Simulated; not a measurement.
CuO (Tenorite):

```
Cu O
1.0
     2.34185   -1.71130    0.00000
     2.34185    1.71130    0.00000
    -0.85003    0.00000    5.05787
Cu O
2 2
Direct
  0.50000 0.00000 0.50000
  0.00000 0.50000 0.00000
  0.41840 0.58160 0.75000
  0.58160 0.41840 0.25000
```

| Property | Result |
| --- | --- |
| Program | unnamed code |
| Task | relaxation of cell and atoms |
| Functional | PBEsol |
| Dispersion | D3(BJ) |
| Potentials or basis | built-in PAW |
| Cutoff | 420 eV (not typed: the program's choice for these potentials) |
| k mesh | 10 × 10 × 5 |
| Occupations | fermi-dirac, width 0.05 eV |
| Spin | no spin polarisation |

At the start: volume 10.13 Å³/atom.

Problem. Where does the relaxation end?

Solution. It ends after 23 steps and the volume is 10.43 Å³/atom (+2.9 %); space group P4_2/mmc (No. 131, to 0.05 Å).

Step by step:
```csv
step,energy change (eV),largest force (eV/Å),volume (Å³)
1,0.0000,0.3622,40.54
2,-0.0312,0.2774,40.01
3,-0.0594,0.0489,39.49
4,-0.0654,0.0324,39.82
5,-0.0716,0.0369,40.90
6,-0.0734,0.0011,40.78
7,-0.0734,0.0003,40.79
8,-0.0874,0.0011,40.79
9,-0.0945,0.0066,41.20
10,-0.0937,0.0081,41.59
11,-0.0949,0.0018,41.43
12,-0.1036,0.0028,41.43
13,-0.1063,0.0026,41.59
14,-0.1059,0.0007,41.69
15,-0.1063,0.0006,41.65
16,-0.1092,0.0003,41.65
17,-0.1100,0.0009,41.69
18,-0.1099,0.0002,41.70
19,-0.1106,0.0002,41.70
20,-0.1108,0.0019,41.71
21,-0.1109,0.0020,41.71
22,-0.1110,0.0018,41.72
23,-0.1109,0.0019,41.72
```

Final structure:
```cif
data_structure
_symmetry_space_group_name_H-M 'P 1'
_symmetry_Int_Tables_number 1
_cell_length_a 2.8642
_cell_length_b 2.8642
_cell_length_c 5.0854
_cell_angle_alpha 90.002
_cell_angle_beta 90.002
_cell_angle_gamma 89.619
_cell_volume 41.72
loop_
_atom_site_label
_atom_site_type_symbol
_atom_site_fract_x
_atom_site_fract_y
_atom_site_fract_z
_atom_site_occupancy
Cu1 Cu 0.50000 0.00000 0.50000 1
Cu2 Cu 0.00000 0.50000 0.00000 1
O1 O 0.50007 0.49993 0.75000 1
O2 O 0.49993 0.50007 0.25000 1
```

Caveat: the plane-wave basis is chosen anew once the cell has moved, so the energies of steps on either side of that aren't comparable; the pressure holds a Pulay correction of +0.7 GPa for the finite cutoff; the run has no spin polarisation; pairwise dispersion overbinds metals, which lowers pressure and volume; the PAW data sets come from PBE, with cores solved anew for the run's functional, which leaves a small shift of forces and pressure.

Timing: the PBEsol+D3(BJ) cell relaxation behind this (4 atoms in its input) needed 1.9 min (wall time) on 2 threads of Arm Neoverse V2, with a peak memory of 0.43 GiB. Launch command: `dft run input.yaml --threads 2 --pin off --max-ram 5632MiB --backend cpu --events-out ev --progress --plain --runs-dir out`. The host was shared, so the time is rough. The program was a development build.
